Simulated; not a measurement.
# RuTe2 (Te2Ru-type): one cell, many starting occupations (series 2), part 2 of 2

Aim: start the open shells of RuTe2 (Te2Ru-type) from different occupation matrices at one fixed cell, and see in which states the SCF ends. Cell and atoms stay fixed.

DFT LDA+U (U_eff = 2 eV on Ru d), plane waves, PAW.

**5. Random orbitals: fully mixed, one electron fewer**

input.yaml reads:

```yaml
crystal:
  lattice:
    - [5.29150005, 0.0, 0.0]
    - [0.0, 6.40430006, 0.0]
    - [0.0, 0.0, 4.01180004]
  atoms:
    - { symbol: Te, position: [0.2181, 0.3676, 0.0] }
    - { symbol: Te, position: [0.7819, 0.6324, 0.0] }
    - { symbol: Te, position: [0.7181, 0.1324, 0.5] }
    - { symbol: Te, position: [0.2819, 0.8676, 0.5] }
    - { symbol: Ru, position: [0.0, 0.0, 0.0], spin: 3.0 }
    - { symbol: Ru, position: [0.5, 0.5, 0.5], spin: 3.0 }
basis:
  ecutwfc: 420
  ecutrho_ratio: 4
kpoints:
  mp_grid: { grid: [4, 3, 5] }
hamiltonian:
  xc: lda
  hubbard:
    sites:
      - { site: 4, l: d, u_eff: 2.0, starting_ns: [{ spin: up, occupation_matrix: s4up }, { spin: down, occupation_matrix: s4down }] }
      - { site: 5, l: d, u_eff: 2.0, starting_ns: [{ spin: up, occupation_matrix: s5up }, { spin: down, occupation_matrix: s5down }] }
    occupation_matrices:
      s4up:
        matrix:
          - [0.45488, 0.01264, 0.19777, 0.28963, 0.31758]
          - [0.01264, 0.87144, 0.21868, 0.03935, -0.18545]
          - [0.19777, 0.21868, 0.38553, -0.21689, 0.28226]
          - [0.28963, 0.03935, -0.21689, 0.78519, -0.09456]
          - [0.31758, -0.18545, 0.28226, -0.09456, 0.45297]
      s4down:
        matrix:
          - [0.02, 0.0, 0.0, 0.0, 0.0]
          - [0.0, 0.02, 0.0, 0.0, 0.0]
          - [0.0, 0.0, 0.02, 0.0, 0.0]
          - [0.0, 0.0, 0.0, 0.02, 0.0]
          - [0.0, 0.0, 0.0, 0.0, 0.02]
      s5up:
        matrix:
          - [0.07374, -0.06411, 0.20327, 0.03504, -0.03879]
          - [-0.06411, 0.85569, -0.02221, -0.21547, -0.21094]
          - [0.20327, -0.02221, 0.91159, -0.08096, -0.06093]
          - [0.03504, -0.21547, -0.08096, 0.5356, -0.41203]
          - [-0.03879, -0.21094, -0.06093, -0.41203, 0.57338]
      s5down:
        matrix:
          - [0.02, 0.0, 0.0, 0.0, 0.0]
          - [0.0, 0.02, 0.0, 0.0, 0.0]
          - [0.0, 0.0, 0.02, 0.0, 0.0]
          - [0.0, 0.0, 0.0, 0.02, 0.0]
          - [0.0, 0.0, 0.0, 0.0, 0.02]
    ns_hold: { iters: 5 }
scf:
  occupations: { method: gaussian, width: 0.05 }
  lower_state_search: "off"
  max_iter: 150
output:
  forces: true
  stress: true
  eigenvalues: true
  populations: true
  hubbard: { sites: [{ site: 4, l: d }, { site: 5, l: d }] }
magnetization:
  spin_polarized: true
```

The typed matrices are held for 5 cycles.

Launch:

```console
dft run input.yaml --threads 4 --pin off --max-ram 6144MiB --backend cpu --events-out ev --progress --plain --runs-dir out
```

Standard output, cut to the lines that bear on the results:

```text
Warning: crystal.symmetry: narrowed to the stabiliser of the occupation matrices — unitary ops 8 → 2; lowered by the specified shells (site 4, l: d), (site 5, l: d); largest admitted image defect 4.4e-16, smallest excluded 5.3e-1 — at a splitting's scale: the group the occupation [...]
Warning: RAYON_NUM_THREADS=4 ignored (pool sized by the plan → 4); use --threads N
Te: projections on atomic orbitals take those of the free atom [Kr] 4d10 5s2 5p4, of charge +0.00 (hamiltonian.pseudopotentials.projection_atoms); the dataset's partial waves leave at most 7.8e-6 of an orbital's norm unspanned inside its sphere
Ru: projections on atomic orbitals take those of the free atom [Ar 3d10] 4s2 4p6 4d7 5s1, of charge +0.00 (hamiltonian.pseudopotentials.projection_atoms); the dataset's partial waves leave at most 8.1e-6 of an orbital's norm unspanned inside its sphere
[...]
Pseudopotentials: kind: paw
Pseudopotential: Te, paw, valence charge 16, recommended cutoff 420 eV (normal), Te.paw
Pseudopotential: Ru, paw, valence charge 16, recommended cutoff 420 eV (normal), Ru.paw
Functional definition: SPW92
[...]
Crystal: 6 atoms, lattice volume = 135.953 Å³
Basis set: ecut = 420 eV, 2665 PW (Γ)
Bands: 62, of which v1, the nominal top of the filled ones, is band 48 counted from 1 (47 counted from 0)
[...]
WARN: the starting moments were not kept: the SCF closed with an absolute magnetisation of 3.4e-6 μB, where they sum to 6 μB in size (2 sites). That is at most 0.1 of that sum. Measured as dr2_m measures the in/out step, that magnetisation stands 1.9e-12 eV from none, at or under the [...]
WARN: hamiltonian.hubbard: on 4 of 4 specified blocks the occupation matrix of this SCF's result fails the test of the specified filling. At site 4 ↑ (sites count from 0 in the list of atoms of the cell that this SCF solves) the least filled combination of the orbitals specified full has [...]
     5     Ru     16.2822    -0.0000
  spilling = 0.004767 (of n_electrons = 96.000000)
--- Occupation matrices: 2 shells (run DFT+U table (all-electron-ortho-atomic); ε = 5.71e-4) ---
  Ru4 d_4D: site group C2h (2/m)
  Ru4 d_4D up     Tr n = 3.8323  λ = 0.540 0.586 0.879 0.885 0.943  [xz 0.78 Bg(1.00) | xy 0.52 Ag(1.00) | x2-y2 0.73 Ag(1.00) | yz 0.78 Bg(1.00) | z2 0.75 Ag(1.00)]
  Ru4 d_4D dn     Tr n = 3.8323  λ = 0.540 0.586 0.879 0.885 0.943  [xz 0.78 Bg(1.00) | xy 0.52 Ag(1.00) | x2-y2 0.73 Ag(1.00) | yz 0.78 Bg(1.00) | z2 0.75 Ag(1.00)]
  specified occupation → Ru4 d_4D up: matrix, ‖Δ‖_F = 1.1490, Tr Δ = -0.8823, displaced = 1.0621, d_λ = 0.7790; orbital distance = 1.4864
  specified occupation → Ru4 d_4D dn: matrix, ‖Δ‖_F = 1.7111, Tr Δ = -3.7323, displaced = 1.8662, d_λ = 1.7111; orbital distance = 0.0000
  Ru5 d_4D: site group C2h (2/m)
  Ru5 d_4D up     Tr n = 3.8323  λ = 0.540 0.586 0.879 0.885 0.943  [xz 0.78 Bg(1.00) | xy 0.52 Ag(1.00) | x2-y2 0.73 Ag(1.00) | yz 0.78 Bg(1.00) | z2 0.75 Ag(1.00)]
  Ru5 d_4D dn     Tr n = 3.8323  λ = 0.540 0.586 0.879 0.885 0.943  [xz 0.78 Bg(1.00) | xy 0.52 Ag(1.00) | x2-y2 0.73 Ag(1.00) | yz 0.78 Bg(1.00) | z2 0.75 Ag(1.00)]
  specified occupation → Ru5 d_4D up: matrix, ‖Δ‖_F = 1.1615, Tr Δ = -0.8823, displaced = 1.0470, d_λ = 0.7790; orbital distance = 1.4173
  specified occupation → Ru5 d_4D dn: matrix, ‖Δ‖_F = 1.7111, Tr Δ = -3.7323, displaced = 1.8662, d_λ = 1.7111; orbital distance = 0.0000
  Tr n, λ and their labels are of the run-group-symmetrised matrices; stabiliser: 16 of 16 elements of G0×{1,Θ} (closed), max defect 1.3e-6 at τ = 1.2e-4
```

It took 19 s on 4 threads of Arm Neoverse V2, shared host; peak memory 0.8 GiB.

It ends with a gap on the mesh of 0.70 eV, pressure -3.4 GPa, no moment over 0.05 μB in any sphere, largest force component 0.10 eV/Å, 2 symmetry operations imposed. The program reports that the typed filling wasn't kept.

How the shells are filled (orbitals counted by the eigenvalues of the occupation matrices):

| shell | channel | electrons | over 0.8 | 0.2 to 0.8 | under 0.2 |
| --- | --- | --- | --- | --- | --- |
| Ru 4d (atom 5) | up | 3.83 | 3 | 2 | 0 |
| Ru 4d (atom 5) | down | 3.83 | 3 | 2 | 0 |

**6. Random orbitals: drawn by pairs, first filling**

input.yaml, as its differences from that of step 5:

```diff
@@ -10,4 +10,4 @@
     - { symbol: Te, position: [0.2819, 0.8676, 0.5] }
-    - { symbol: Ru, position: [0.0, 0.0, 0.0], spin: 3.0 }
-    - { symbol: Ru, position: [0.5, 0.5, 0.5], spin: 3.0 }
+    - { symbol: Ru, position: [0.0, 0.0, 0.0], spin: 4.0 }
+    - { symbol: Ru, position: [0.5, 0.5, 0.5], spin: 4.0 }
 basis:
@@ -26,7 +26,7 @@
         matrix:
-          - [0.45488, 0.01264, 0.19777, 0.28963, 0.31758]
-          - [0.01264, 0.87144, 0.21868, 0.03935, -0.18545]
-          - [0.19777, 0.21868, 0.38553, -0.21689, 0.28226]
-          - [0.28963, 0.03935, -0.21689, 0.78519, -0.09456]
-          - [0.31758, -0.18545, 0.28226, -0.09456, 0.45297]
+          - [0.97, 0.0, 0.0, 0.0, 0.0]
+          - [0.0, 0.495, -0.475, 0.0, 0.0]
+          - [0.0, -0.475, 0.495, 0.0, 0.0]
+          - [0.0, 0.0, 0.0, 0.97, 0.0]
+          - [0.0, 0.0, 0.0, 0.0, 0.97]
       s4down:
@@ -40,7 +40,7 @@
         matrix:
-          - [0.07374, -0.06411, 0.20327, 0.03504, -0.03879]
-          - [-0.06411, 0.85569, -0.02221, -0.21547, -0.21094]
-          - [0.20327, -0.02221, 0.91159, -0.08096, -0.06093]
-          - [0.03504, -0.21547, -0.08096, 0.5356, -0.41203]
-          - [-0.03879, -0.21094, -0.06093, -0.41203, 0.57338]
+          - [0.97, 0.0, 0.0, 0.0, 0.0]
+          - [0.0, 0.495, -0.475, 0.0, 0.0]
+          - [0.0, -0.475, 0.495, 0.0, 0.0]
+          - [0.0, 0.0, 0.0, 0.97, 0.0]
+          - [0.0, 0.0, 0.0, 0.0, 0.97]
       s5down:
```

The typed matrices put 0.97 on the chosen orbitals and 0.02 on the others, and are held for 5 cycles.

Launch:

```console
dft run input.yaml --threads 4 --pin off --max-ram 6144MiB --backend cpu --events-out ev --progress --plain --runs-dir out
```

Standard output, cut to the lines that bear on the results:

```text
Warning: crystal.symmetry: narrowed to the stabiliser of the occupation matrices — unitary ops 8 → 4; lowered by the specified shells (site 4, l: d), (site 5, l: d); largest admitted image defect 8.9e-16, smallest excluded 9.5e-1 — at a splitting's scale: the group the occupation [...]
Warning: RAYON_NUM_THREADS=4 ignored (pool sized by the plan → 4); use --threads N
Te: projections on atomic orbitals take those of the free atom [Kr] 4d10 5s2 5p4, of charge +0.00 (hamiltonian.pseudopotentials.projection_atoms); the dataset's partial waves leave at most 7.8e-6 of an orbital's norm unspanned inside its sphere
Ru: projections on atomic orbitals take those of the free atom [Ar 3d10] 4s2 4p6 4d7 5s1, of charge +0.00 (hamiltonian.pseudopotentials.projection_atoms); the dataset's partial waves leave at most 8.1e-6 of an orbital's norm unspanned inside its sphere
[...]
Pseudopotentials: kind: paw
Pseudopotential: Te, paw, valence charge 16, recommended cutoff 420 eV (normal), Te.paw
Pseudopotential: Ru, paw, valence charge 16, recommended cutoff 420 eV (normal), Ru.paw
Functional definition: SPW92
[...]
Crystal: 6 atoms, lattice volume = 135.953 Å³
Basis set: ecut = 420 eV, 2665 PW (Γ)
Bands: 63, of which v1, the nominal top of the filled ones, is band 48 counted from 1 (47 counted from 0)
[...]
WARN: the starting moments were not kept: the SCF closed with an absolute magnetisation of 7.0e-6 μB, where they sum to 8 μB in size (2 sites). That is at most 0.1 of that sum. Measured as dr2_m measures the in/out step, that magnetisation stands 5.4e-12 eV from none, at or under the [...]
WARN: hamiltonian.hubbard: on 4 of 4 specified blocks the occupation matrix of this SCF's result fails the test of the specified filling. At site 4 ↑ (sites count from 0 in the list of atoms of the cell that this SCF solves) the least filled combination of the orbitals specified full has [...]
     5     Ru     16.2822     0.0000
  spilling = 0.004767 (of n_electrons = 96.000000)
--- Occupation matrices: 2 shells (run DFT+U table (all-electron-ortho-atomic); ε = 4.11e-4) ---
  Ru4 d_4D: site group C2h (2/m)
  Ru4 d_4D up     Tr n = 3.8323  λ = 0.540 0.586 0.879 0.885 0.943  [xz 0.78 Bg(1.00) | xy 0.52 Ag(1.00) | x2-y2 0.73 Ag(1.00) | yz 0.78 Bg(1.00) | z2 0.75 Ag(1.00)]
  Ru4 d_4D dn     Tr n = 3.8323  λ = 0.540 0.586 0.879 0.885 0.943  [xz 0.78 Bg(1.00) | xy 0.52 Ag(1.00) | x2-y2 0.73 Ag(1.00) | yz 0.78 Bg(1.00) | z2 0.75 Ag(1.00)]
  specified occupation → Ru4 d_4D up: matrix, ‖Δ‖_F = 1.0165, Tr Δ = +0.0677, displaced = 0.8765, d_λ = 0.6587; orbital distance = 1.3525
  specified occupation → Ru4 d_4D dn: matrix, ‖Δ‖_F = 1.7111, Tr Δ = -3.7323, displaced = 1.8662, d_λ = 1.7111; orbital distance = 0.0000
  Ru5 d_4D: site group C2h (2/m)
  Ru5 d_4D up     Tr n = 3.8324  λ = 0.540 0.586 0.879 0.885 0.943  [xz 0.78 Bg(1.00) | xy 0.52 Ag(1.00) | x2-y2 0.73 Ag(1.00) | yz 0.78 Bg(1.00) | z2 0.75 Ag(1.00)]
  Ru5 d_4D dn     Tr n = 3.8323  λ = 0.540 0.586 0.879 0.885 0.943  [xz 0.78 Bg(1.00) | xy 0.52 Ag(1.00) | x2-y2 0.73 Ag(1.00) | yz 0.78 Bg(1.00) | z2 0.75 Ag(1.00)]
  specified occupation → Ru5 d_4D up: matrix, ‖Δ‖_F = 0.6998, Tr Δ = +0.0676, displaced = 0.5967, d_λ = 0.6587; orbital distance = 0.4131
  specified occupation → Ru5 d_4D dn: matrix, ‖Δ‖_F = 1.7111, Tr Δ = -3.7323, displaced = 1.8662, d_λ = 1.7111; orbital distance = 0.0000
  Tr n, λ and their labels are of the run-group-symmetrised matrices; stabiliser: 16 of 16 elements of G0×{1,Θ} (closed), max defect 2.4e-6 at τ = 8.7e-5
```

Run time: 14 s. Hardware: 4 threads of Arm Neoverse V2, shared host; peak memory 0.69 GiB.

It ends with a gap on the mesh of 0.70 eV, pressure -3.4 GPa, no moment over 0.05 μB in any sphere, largest force component 0.10 eV/Å, 4 symmetry operations imposed. The program reports that the typed filling wasn't kept.

How the shells are filled (orbitals counted by the eigenvalues of the occupation matrices):

| shell | channel | electrons | over 0.8 | 0.2 to 0.8 | under 0.2 |
| --- | --- | --- | --- | --- | --- |
| Ru 4d (atom 5) | up | 3.83 | 3 | 2 | 0 |
| Ru 4d (atom 5) | down | 3.83 | 3 | 2 | 0 |

**7. The states in order of energy**

The summary covers parts 1 to 2.

Energies count from the lowest free state and have the smearing extrapolated to zero.

| start | energy (meV/atom) | gap (eV) | pressure (GPa) | largest moment (μB) | SCF cycles | time |
| --- | --- | --- | --- | --- | --- | --- |
| random orbitals: single harmonics, first filling | 0.0 | 0.70 | -3.4 | 0.00 | 23 | 13 s |
| random orbitals: drawn by pairs, first filling (earlier series) | 0.0 | 0.70 | -3.4 | 0.00 | 29 | 25 s |
| random orbitals: drawn by pairs, first filling | 0.0 | 0.70 | -3.4 | 0.00 | 21 | 14 s |
| random orbitals: fully mixed, first filling | 0.0 | 0.70 | -3.4 | 0.00 | 21 | 20 s |
| random orbitals: single harmonics, second filling | 0.0 | 0.70 | -3.4 | 0.00 | 28 | 17 s |
| random orbitals: fully mixed, one electron fewer | 0.0 | 0.70 | -3.4 | 0.00 | 21 | 19 s |

The 6 free runs end within about 1 meV/atom of each other. The lowest state found need not be the ground state, and the geometry wasn't relaxed for any of them.
